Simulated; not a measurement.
# Ir: convergence with LAPW's plane-wave cutoff

Aim: hold Ir and all else fixed and vary LAPW's plane-wave cutoff, to see how far energy and properties move.

Computed with an electronic-structure code (DFT, PBE, all-electron LAPW, scalar-relativistic, unless a step's input says otherwise).

**What is known from experiment.**

Iridium (fcc metal, Fm-3m): electronic spectra and dielectric response

Iridium is a face-centred cubic metal held together largely by a broad, partly filled 5d band that crosses the Fermi level, so its low-energy optical response joins free-carrier and interband parts. Reflectivity of a sputtered polycrystalline film on oxidised silicon at room temperature, analysed by Kramers–Kronig transformation and Drude–Lorentz fitting, gives a bound-charge dielectric constant at zero frequency of 48 ± 10 [3]. This excludes the Drude term and corresponds to the interband part of a calculated response. Because the crystal is cubic, the film gives the same optical information as a single crystal [3]. The interband absorption peaks include those at 1.0, 1.9, 3.1 and 4.2 eV; they are assigned to transitions from occupied to empty 5d bands with the help of a calculated density of states [3].

Valence-band photoemission on iridium powder places the d-band centre at −3.99 eV relative to the Fermi level [4]. The spectrum samples occupied states only, so a centre taken over the whole d band would lie higher.

The empty 5d states appear at the L₃ edge. The fitted white-line maximum of a powder at room temperature is at 11218.1 ± 0.1 eV [1], while the first derivative for a metal foil gives a threshold of 11215.8 eV [2]. The two mark different points of the edge and need not coincide.

For the metallic component of the 4f₇/₂ and 4f₅/₂ core levels, photoemission gives about 61.0 and 64.0 eV in an anodised Ir(Ni) film on glassy carbon [5], and 60.8 and 63.8 eV in a partly oxidised film grown by atomic layer deposition on NiO/Ni/ZrO₂/n-Si [6]. The spin-orbit splitting is 3.0 eV in both.

Sources

[1] "Spin-Orbit Coupling in Iridium-Based 5d Compounds Probed by X-ray Absorption Spectroscopy" (2012, arXiv:1205.6540)
[2] "Iridium Single Atoms to Nanoparticles: Nurturing the Local Synergy with Cobalt‐Oxide Supported Palladium Nanoparticles for Oxygen Reduction Reaction" (2024, doi:10.1002/advs.202404076)
[3] "Dielectric constants of Ir, Ru, Pt, and IrO2: Contributions from bound charges" (2006, arXiv:cond-mat/0607027)
[4] "Sub-10-nm-sized Au@AuxIr1−x metal-core/alloy-shell nanoparticles as highly durable catalysts for acidic water splitting" (2024, doi:10.1093/nsr/nwae056)
[5] "Oxygen Evolution Reaction at IrO2/Ir(Ni) Film Electrodes Prepared by Galvanic Replacement and Anodization: Effect of Precursor Ni Film Thickness" (2019, doi:10.3390/molecules24112095)
[6] "Atomically dispersed iridium catalysts on silicon photoanode for efficient photoelectrochemical water splitting" (2023, doi:10.1038/s41467-023-36335-0)

This is context; the session makes no direct comparison.

## Step 1: Starting point

The structure is cubic, space group Fm-3m (No. 225). The conventional cell has a = 3.839 Å, b = 3.839 Å, c = 3.839 Å, α = 90.00°, β = 90.00°, γ = 90.00°. Around Ir (site symmetry m-3m) lie 12 Ir at 2.71 Å.

As a file:

```cif
data_structure
_symmetry_space_group_name_H-M 'P 1'
_symmetry_Int_Tables_number 1
_cell_length_a 2.7149
_cell_length_b 2.7149
_cell_length_c 2.7149
_cell_angle_alpha 60.000
_cell_angle_beta 60.000
_cell_angle_gamma 60.000
_cell_volume 14.15
loop_
_atom_site_label
_atom_site_type_symbol
_atom_site_fract_x
_atom_site_fract_y
_atom_site_fract_z
_atom_site_occupancy
Ir1 Ir 0.00000 0.00000 0.00000 1
```

The cell comes from a crystallographic database entry that wasn't checked; take it as a given geometry, which may be far from equilibrium.

## Step 2: With plane-wave cutoff typed as 120 eV

The input, input.yaml:

```yaml
crystal:
  lattice:
    - [0.0, 1.9197, 1.9197]
    - [1.9197, 0.0, 1.9197]
    - [1.9197, 1.9197, 0.0]
  atoms:
    - { symbol: Ir, position: [0.0, 0.0, 0.0] }
kpoints:
  mp_grid: { grid: [15, 15, 15] }
scf:
  occupations: { method: fermi_dirac, width: 0.05 }
hamiltonian:
  xc: pbe
  pseudopotentials: { kind: all_electron, lapw: { basis_error: 0.0005 } }
output:
  forces: true
  stress: true
  eigenvalues: true
basis:
  ecutwfc: 120
```

Run with:

```
$ dft run input.yaml --threads 1 --pin off --max-ram 2048MiB --backend cpu --events-out ev --progress --plain --runs-dir out
```

The program printed (excerpt; [...] marks lines left out):

```text
LAPW: plane waves up to 5.612 Å⁻¹, error target 5.0e-4 eV per atom; small_component_spin mean_spin; the cutoff is typed (target and bands ask for 304.5 eV, largest radius times wave number 7.6, largest estimated error of a free atom 2.5e-1 eV); Ir in spheres of 1.357 Å, 41 of its [...]
Pseudopotentials: kind: all_electron
Pseudopotential: Ir, LAPW, valence charge 41, Koelling and Harmon's equation, gaussian nucleus
Functional definition: PBE
[...]
Crystal: 1 atoms, lattice volume = 14.149 Å³
Basis set: ecut = 120.00000000000003 eV, 51 PW (Γ), exchange–correlation at level 2
Bands: 25, of which v1, the nominal top of the filled ones, is band 21 counted from 1 (20 counted from 0)
Symmetry: 48 space group operations
Space group: Fm-3m (ITA 225), of the structure as read, at distance tolerance 2.4e-5 Å
k-points: 120 of 3375
[...]
SCF iter   1: F=—  HF=-485025.938168 eV  |F-HF|=—  |Δ(HF+E_count)|=         —  Δρ=1.71e-2  dr2=1.88e-2  ethr=4.59e-5  ⟨swp⟩=3.0  Hψ=18593  notcnv=0
[...]
the basis was enlarged: its passes take 1.1 MiB over the memory plan, 1 of 1 planned eigensolver slots
[...]
SCF iter   6: F=-485025.868217 eV  HF=-485025.868217 eV  |F-HF|=0.00e0  |Δ(HF+E_count)|=   1.06e-6  Δρ=1.89e-6  dr2=2.01e-10  ethr=1.09e-9  ⟨swp⟩=2.4  Hψ=8760  notcnv=0
[...]
the basis misses lapw.basis_error, or isn't shown to meet it; the report's basis errors tell why
SCF converged after 6 iterations
Free energy (F): -485025.868217 eV
[...]
E sigma→0 (E₀):  -485025.864257 eV
Entropy (-TS):   -0.007920 eV (-7.920 meV/atom)
Fermi energy:    32.055790 eV
[...]
--- Forces (eV/Å), atoms counted from 1 ---
  atom   1  Ir    -0.00000000    -0.00000000     0.00000000
[...]
--- Stress (GPa, compression-positive) ---
       10.300475       0.000000       0.000000
        0.000000      10.300475      -0.000000
        0.000000      -0.000000      10.300475
  P = ⅓ Tr σ = 10.3005 GPa (103.005 kbar)
--- Band table (eV; the first three rows and the last of 120) ---
  k-point 0: bands = ["-253.5488", "-253.5488", "-253.5488", "-253.5068", "-253.5068", "-60.9022", "-25.2443", "-25.2050", "-25.2050", "-25.2050", "-25.1888", "-25.1888", "-25.1888", "-17.3772", "-17.3772", "-17.3772", "20.8768", "28.1254", "28.1254", "28.1254", "30.7980", "30.7980", [...]
[...]
```

Wall time 5.9 s (1 thread of Intel Xeon 6975P-C (Granite Rapids), shared host); peak memory 0.33 GiB.

In short: pressure 10.30 GPa; no gap.

## Step 3: With plane-wave cutoff typed as 220 eV

input.yaml, as its differences from that of step 2:

```diff
@@ -19,2 +19,2 @@
 basis:
-  ecutwfc: 120
+  ecutwfc: 220
```

Run with:

```
$ dft run input.yaml --threads 1 --pin off --max-ram 2048MiB --backend cpu --events-out ev --progress --plain --runs-dir out
```

The program printed (excerpt; [...] marks lines left out):

```text
LAPW: plane waves up to 7.599 Å⁻¹, error target 5.0e-4 eV per atom; small_component_spin mean_spin; the cutoff is typed (target and bands ask for 304.5 eV, largest radius times wave number 10.3, largest estimated error of a free atom 4.3e-3 eV); Ir in spheres of 1.357 Å, 41 of its [...]
Pseudopotentials: kind: all_electron
Pseudopotential: Ir, LAPW, valence charge 41, Koelling and Harmon's equation, gaussian nucleus
Functional definition: PBE
[...]
Crystal: 1 atoms, lattice volume = 14.149 Å³
Basis set: ecut = 220.00000000000003 eV, 113 PW (Γ), exchange–correlation at level 2
Bands: 25, of which v1, the nominal top of the filled ones, is band 21 counted from 1 (20 counted from 0)
Symmetry: 48 space group operations
Space group: Fm-3m (ITA 225), of the structure as read, at distance tolerance 2.4e-5 Å
k-points: 120 of 3375
[...]
the basis was enlarged: its passes take 1.1 MiB over the memory plan, 1 of 1 planned eigensolver slots
[...]
SCF iter   6: F=-485025.978890 eV  HF=-485025.978890 eV  |F-HF|=1.46e-9  |Δ(HF+E_count)|=   2.86e-7  Δρ=2.78e-6  dr2=3.15e-10  ethr=9.95e-10  ⟨swp⟩=3.0  Hψ=8968  notcnv=0
[...]
the basis misses lapw.basis_error, or isn't shown to meet it; the report's basis errors tell why
SCF converged after 6 iterations
Free energy (F): -485025.978890 eV
[...]
E sigma→0 (E₀):  -485025.974913 eV
Entropy (-TS):   -0.007954 eV (-7.954 meV/atom)
Fermi energy:    32.046379 eV
[...]
--- Forces (eV/Å), atoms counted from 1 ---
  atom   1  Ir     0.00000000    -0.00000000     0.00000000
[...]
--- Stress (GPa, compression-positive) ---
        8.866094       0.000000       0.000000
        0.000000       8.866094      -0.000000
        0.000000      -0.000000       8.866094
  P = ⅓ Tr σ = 8.8661 GPa (88.661 kbar)
--- Band table (eV; the first three rows and the last of 120) ---
[... band rows left out ...]
[...]
```

Wall time 7.1 s (1 thread of Intel Xeon 6975P-C (Granite Rapids), shared host); peak memory 0.39 GiB.

In short: pressure 8.87 GPa; no gap.

## Step 4: With plane-wave cutoff typed as 260 eV

input.yaml, as its differences from that of step 3:

```diff
@@ -19,2 +19,2 @@
 basis:
-  ecutwfc: 220
+  ecutwfc: 260
```

Run with:

```
$ dft run input.yaml --threads 1 --pin off --max-ram 2048MiB --backend cpu --events-out ev --progress --plain --runs-dir out
```

The program printed (excerpt; [...] marks lines left out):

```text
LAPW: plane waves up to 8.261 Å⁻¹, error target 5.0e-4 eV per atom; small_component_spin mean_spin; the cutoff is typed (target and bands ask for 304.5 eV, largest radius times wave number 11.2, largest estimated error of a free atom 1.1e-3 eV); Ir in spheres of 1.357 Å, 41 of its [...]
Pseudopotentials: kind: all_electron
Pseudopotential: Ir, LAPW, valence charge 41, Koelling and Harmon's equation, gaussian nucleus
Functional definition: PBE
[...]
Crystal: 1 atoms, lattice volume = 14.149 Å³
Basis set: ecut = 260 eV, 137 PW (Γ), exchange–correlation at level 2
Bands: 25, of which v1, the nominal top of the filled ones, is band 21 counted from 1 (20 counted from 0)
Symmetry: 48 space group operations
Space group: Fm-3m (ITA 225), of the structure as read, at distance tolerance 2.4e-5 Å
k-points: 120 of 3375
[...]
SCF iter   1: F=—  HF=-485026.048444 eV  |F-HF|=—  |Δ(HF+E_count)|=         —  Δρ=1.71e-2  dr2=1.64e-2  ethr=3.96e-5  ⟨swp⟩=3.2  Hψ=19529  notcnv=0
[...]
the basis was enlarged: its passes take 1022.2 KiB over the memory plan, 1 of 1 planned eigensolver slots
[...]
SCF iter   6: F=-485025.980128 eV  HF=-485025.980128 eV  |F-HF|=5.24e-10  |Δ(HF+E_count)|=   2.55e-7  Δρ=2.87e-6  dr2=3.26e-10  ethr=9.94e-10  ⟨swp⟩=3.0  Hψ=8979  notcnv=0
[...]
SCF converged after 6 iterations
Free energy (F): -485025.980128 eV
[...]
E sigma→0 (E₀):  -485025.976151 eV
Entropy (-TS):   -0.007954 eV (-7.954 meV/atom)
Fermi energy:    32.046281 eV
[...]
--- Forces (eV/Å), atoms counted from 1 ---
  atom   1  Ir     0.00000000     0.00000000     0.00000000
[...]
--- Stress (GPa, compression-positive) ---
        8.849277      -0.000000      -0.000000
       -0.000000       8.849277      -0.000000
       -0.000000      -0.000000       8.849277
  P = ⅓ Tr σ = 8.8493 GPa (88.493 kbar)
--- Band table (eV; the first three rows and the last of 120) ---
[... band rows left out ...]
[...]
```

Wall time 7.4 s (1 thread of Intel Xeon 6975P-C (Granite Rapids), shared host); peak memory 0.4 GiB.

This run gives: pressure 8.85 GPa; no gap.

## Step 5: With plane-wave cutoff typed as 400 eV

input.yaml, as its differences from that of step 4:

```diff
@@ -19,2 +19,2 @@
 basis:
-  ecutwfc: 260
+  ecutwfc: 400
```

Run with:

```
$ dft run input.yaml --threads 1 --pin off --max-ram 2048MiB --backend cpu --events-out ev --progress --plain --runs-dir out
```

The program printed (excerpt; [...] marks lines left out):

```text
LAPW: plane waves up to 10.246 Å⁻¹, error target 5.0e-4 eV per atom; small_component_spin mean_spin; the cutoff is typed (target and bands ask for 304.5 eV, largest radius times wave number 13.9, largest estimated error of a free atom 1.5e-5 eV); Ir in spheres of 1.357 Å, 41 of its [...]
Pseudopotentials: kind: all_electron
Pseudopotential: Ir, LAPW, valence charge 41, Koelling and Harmon's equation, gaussian nucleus
Functional definition: PBE
[...]
Crystal: 1 atoms, lattice volume = 14.149 Å³
Basis set: ecut = 399.9999999999999 eV, 259 PW (Γ), exchange–correlation at level 2
Bands: 25, of which v1, the nominal top of the filled ones, is band 21 counted from 1 (20 counted from 0)
Symmetry: 48 space group operations
Space group: Fm-3m (ITA 225), of the structure as read, at distance tolerance 2.4e-5 Å
k-points: 120 of 3375
[...]
SCF iter   1: F=—  HF=-485026.048771 eV  |F-HF|=—  |Δ(HF+E_count)|=         —  Δρ=1.75e-2  dr2=1.64e-2  ethr=3.96e-5  ⟨swp⟩=3.3  Hψ=19574  notcnv=0
[...]
the basis was enlarged: its passes take 1.1 MiB over the memory plan, 1 of 1 planned eigensolver slots
[...]
SCF iter   6: F=-485025.980478 eV  HF=-485025.980478 eV  |F-HF|=9.31e-10  |Δ(HF+E_count)|=   2.59e-7  Δρ=2.94e-6  dr2=3.34e-10  ethr=9.93e-10  ⟨swp⟩=3.0  Hψ=9015  notcnv=0
[...]
SCF converged after 6 iterations
Free energy (F): -485025.980478 eV
[...]
E sigma→0 (E₀):  -485025.976502 eV
Entropy (-TS):   -0.007954 eV (-7.954 meV/atom)
Fermi energy:    32.046258 eV
[...]
--- Forces (eV/Å), atoms counted from 1 ---
  atom   1  Ir    -0.00000000    -0.00000000     0.00000000
[...]
--- Stress (GPa, compression-positive) ---
        8.843942       0.000000      -0.000000
        0.000000       8.843942      -0.000000
       -0.000000      -0.000000       8.843942
  P = ⅓ Tr σ = 8.8439 GPa (88.439 kbar)
--- Band table (eV; the first three rows and the last of 120) ---
[... band rows left out ...]
[...]
```

It took 9.4 s on 1 thread of Intel Xeon 6975P-C (Granite Rapids), shared host; peak memory 0.45 GiB.

This run gives: pressure 8.84 GPa; no gap.

## Step 6: All runs together

```
cutoff (eV)  energy from the last row (meV/atom)  pressure (GPa)  SCF cycles, by the record's count   time
        120                               112.24           10.30                                  6  5.9 s
        220                                 1.59            8.87                                  6  7.1 s
        260                                 0.35            8.85                                  6  7.4 s
        400                                 0.00            8.84                                  6  9.4 s
```

Energies are those extrapolated to zero smearing.

## Step 7: What came out

| quantity | value |
| --- | --- |
| energy error of the loosest run (LAPW) | 112.2 meV/atom |
| within 1 meV/atom from | cutoff 260 eV |
| pressure, lowest to highest (LAPW) | 8.84 to 10.30 GPa |

At the loosest setting in the table the energy misses the tightest run by 112.2 meV/atom; from cutoff 260 eV on, all lie within 1 meV/atom of it. The energy falls at every step, as a growing basis should make it. The pressure spans 1.46 GPa (LAPW). The tightest run took 9.4 s against 5.9 s for the loosest. Spin-orbit coupling is left out, though the cell holds Ir; in elements this heavy it can shift bands and gaps by tenths of an eV.
